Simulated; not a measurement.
input.yaml

```yaml
crystal:
  lattice:
    - [3.6928630638, 0.0, 0.0]
    - [0.0, 3.6928630638, 0.0]
    - [0.0, 0.0, 9.096385077]
  atoms:
    - { symbol: Zr, position: [0.0, 0.5, 0.2311066657] }
    - { symbol: Zr, position: [0.5, 0.0, 0.7688933343] }
    - { symbol: Si, position: [0.0, 0.0, 0.0] }
    - { symbol: Si, position: [0.5, 0.5, 0.0] }
    - { symbol: Te, position: [0.0, 0.5, 0.6315840332] }
    - { symbol: Te, position: [0.5, 0.0, 0.3684159668] }
basis:
  ecutwfc: 420
kpoints:
  mp_grid: { grid: [8, 8, 4] }
hamiltonian:
  xc: pbe
  dispersion: d3bj
scf:
  occupations: { method: gaussian, width: 0.1 }
output:
  forces: true
  stress: true
  eigenvalues: true
  write_density: true
  write_potential: true
  elf: true
  volumetric_format: npy
relax:
  adjacent_minimum: "off"
  f_tol: 0.02
  max_steps: 70
  cell: { stress_tol: 0.1 }
```

Launched with
```bash
dft run input.yaml --threads 2 --pin off --max-ram 5120MiB --backend cpu --events-out ev --progress --plain --runs-dir out
```

The calculation used DFT PBE+D3(BJ), scalar-relativistic, plane waves, PAW.

Part of what the program printed, abridged (final results; tables in files aren't shown):

```
SCF 4 converged in 7 iterations: F = -23607.115303 eV  dr2 = 3.04e-15
SCF converged after 7 iterations
Free energy (F): -23607.115303 eV
Harris-Foulkes:  -23607.115303 eV  (|F-HF|=3.64e-12)
Internal energy: -23607.112467 eV  (E = F + TS)
E sigma→0 (E₀):  -23607.113885 eV
Entropy (-TS):   -0.002836 eV (-0.473 meV/atom)
Fermi energy:    13.003242 eV
--- Per-component energies (eV) ---
  E_band       = -558.918943
  E_kinetic    = 1117.067991
  E_local      = -4056.791305  (includes V_loc(G=0)·N_el)
  E_nonlocal   = -409.534656
  E_hartree    = 2204.552620
  E_xc         = -688.169859
  E_vxc        = -691.879996  (∫ρ·V_xc dr)
  E_paw        = -16259.061834  (= ΣΔE_a)
  E_vpaw       = -926.885904  (= ΣTr[D̂ρ^β])
  E_aug_tail   = -0.000313  (compensation charges beyond the density's cutoff)
  E_ewald      = -5512.031170
  E_disp       = -3.143942  (pairwise vdW)
  E_smearing   = -0.002836  (= −TS)
--- Forces (eV/Å), atoms counted from 1 ---
  atom   1  Zr     0.00000000     0.00000000     0.00118519
  atom   2  Zr     0.00000000     0.00000000    -0.00118519
  atom   3  Si     0.00000000     0.00000000     0.00000000
  atom   4  Si     0.00000000     0.00000000     0.00000000
  atom   5  Te     0.00000000     0.00000000    -0.00247205
  atom   6  Te     0.00000000     0.00000000     0.00247205
--- Stress (GPa, compression-positive) ---
        0.007766       0.000000       0.000000
        0.000000       0.007766       0.000000
        0.000000       0.000000      -0.015925
  P = ⅓ Tr σ = -0.0001 GPa (-0.001 kbar)
--- Band table (eV; the first three rows and the last of 45) ---
  k-point 0: bands = ["-35.9024", "-35.9020", "-23.9089", "-23.9026", "-23.9005", "-23.9005", "-23.8995", "-23.8961", "-23.8948", "-23.8900", "-23.8888", "-23.8888", "-14.0400", "-14.0174", "-13.9278", "-13.9278", "-13.9259", "-13.9259", "-0.1013", "1.4014", "2.2495", "8.0358", "8.8611", "9.9028", "10.3379", "10.3379", "11.1238", "11.2358", "11.2358", "12.0544", "12.0544", "12.2359", "13.8203", "14.0032", "14.7700", "14.9020", "15.1159", "15.1159", "15.9099"]
  k-point 1: bands = ["-35.9024", "-35.9020", "-23.9089", "-23.9026", "-23.9005", "-23.9005", "-23.8995", "-23.8961", "-23.8948", "-23.8900", "-23.8888", "-23.8888", "-14.0378", "-14.0197", "-13.9276", "-13.9276", "-13.9261", "-13.9261", "-0.0599", "1.2182", "2.4361", "7.5178", "9.6799", "9.9120", "10.4048", "10.4048", "11.0371", "11.0371", "11.0940", "11.9213", "12.2414", "12.2414", "13.7375", "14.0998", "14.7750", "14.8965", "15.0225", "15.0225", "15.1092"]
  k-point 2: bands = ["-35.9023", "-35.9020", "-23.9089", "-23.9026", "-23.9005", "-23.9005", "-23.8995", "-23.8961", "-23.8949", "-23.8900", "-23.8888", "-23.8888", "-14.0348", "-14.0227", "-13.9273", "-13.9273", "-13.9264", "-13.9264", "-0.0121", "1.0666", "2.5873", "7.2179", "9.9216", "10.5166", "10.5166", "10.8134", "10.8300", "10.8300", "10.9983", "11.0645", "12.3966", "12.3966", "13.9670", "14.2046", "14.3839", "14.7805", "14.8905", "14.9260", "14.9260"]
  k-point 44: bands = ["-35.8853", "-35.8853", "-23.9120", "-23.9120", "-23.9058", "-23.9058", "-23.8904", "-23.8904", "-23.8855", "-23.8855", "-23.8787", "-23.8787", "-14.0634", "-14.0634", "-14.0604", "-14.0604", "-13.9793", "-13.9793", "2.0779", "2.0779", "6.0841", "6.0841", "7.6440", "7.6440", "7.7009", "7.7009", "9.3698", "9.3698", "10.3172", "10.3172", "11.3289", "11.3289", "14.0532", "14.0532", "16.2484", "16.2484", "16.8883", "16.8883", "17.0871"]
--- Relaxed structure (3 steps of the walk, 2 accepted, 1 SCFs on fresh bases) ---
  F+E_penalty+E_count = -23607.11530314 eV   max|allowed force component| = 2.472e-3 eV/Å   (the final SCF, on the basis selected at the relaxed cell)
  cell:  # Å, volume = 124.0360 Å³
    - [3.69382243, 0.0, 0.0]
    - [0.0, 3.69382243, 0.0]
    - [0.0, 0.0, 9.09066924]
  atoms:
    - { symbol: Zr, position: [0.0, 0.5, 0.23130030] }
    - { symbol: Zr, position: [0.5, 0.0, 0.76869969] }
    - { symbol: Si, position: [0.0, 0.0, 0.0] }
    - { symbol: Si, position: [0.5, 0.5, 0.0] }
    - { symbol: Te, position: [0.0, 0.5, 0.63174140] }
    - { symbol: Te, position: [0.5, 0.0, 0.36825859] }
```

The relaxation met its thresholds.

The run took 29 s on 2 threads of Intel(R) Xeon(R) Platinum 8488C (Sapphire Rapids), with other jobs on the host, peak memory 0.59 GiB.